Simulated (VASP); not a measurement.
Write the native input for VASP 6.6.1 that does the following.

```yaml
Task: single point
Functional: PBEsol
Potentials_or_basis: VASP PAW PBE potentials, release 64 (Zr_sv, S)
Cutoff: 520 eV
k_mesh: 9 × 9 × 6
Occupations: gaussian, width 0.05 eV
Spin: no spin polarisation
Dipole_correction: no
Further_INCAR_settings: ALGO = Fast; EDIFF = 1e-07; NBANDS = 19
```

The structure of ZrS2 lies in POSCAR:

```
ZrS2
1.0
    3.2650486820      0.0000000000      0.0000000000
   -1.6325243410      3.1417945591      0.0000000000
    0.0000000000      0.0000000000      5.8856979426
Zr S
1 2
Direct
    0.0000000000      0.0000000000      0.0000000000
    0.3333333333      0.6666666667      0.2468154498
    0.6666666667      0.3333333333      0.7531845502
```

The cell isn't the ideal one: strain -0.1000 x Voigt [1, 0, 0, 0, 0, 0], atoms carried along.

The input as run:

INCAR

```
PREC = Accurate ; ENCUT = 520
EDIFF = 1E-7 ; ISMEAR = 0
SIGMA = 0.05 ; LREAL = False
LASPH = True ; NELM = 100
ALGO = Fast ; ISIF = 2
LWAVE = False ; LCHARG = False
GGA = PS ; NBANDS = 19
```

KPOINTS

```
Automatic mesh
0
Gamma
  9 9 6
```

Potentials or basis: VASP PAW PBE potentials, release 64 (Zr_sv, S).

Run with:

```bash
$ cat potpaw_PBE.64/Zr_sv/POTCAR potpaw_PBE.64/S/POTCAR > POTCAR
$ mpirun -np 1 vasp_std > vasp.out
```

Results of the run:

* Pressure: 14.1 GPa
* Largest force: 1.501 eV/Å
* Band gap on the k mesh: none (metal or under the smearing width)

Caveat: the PAW data sets were made with another functional, which shifts forces and pressure a little; this functional lacks dispersion, which binds the layers, so the pressure and a relaxed spacing across them are unreliable.

Run time: 2 min on 1 thread of Intel(R) Xeon(R) 6975P-C (Granite Rapids) (shared host), peak memory 0.28 GiB.
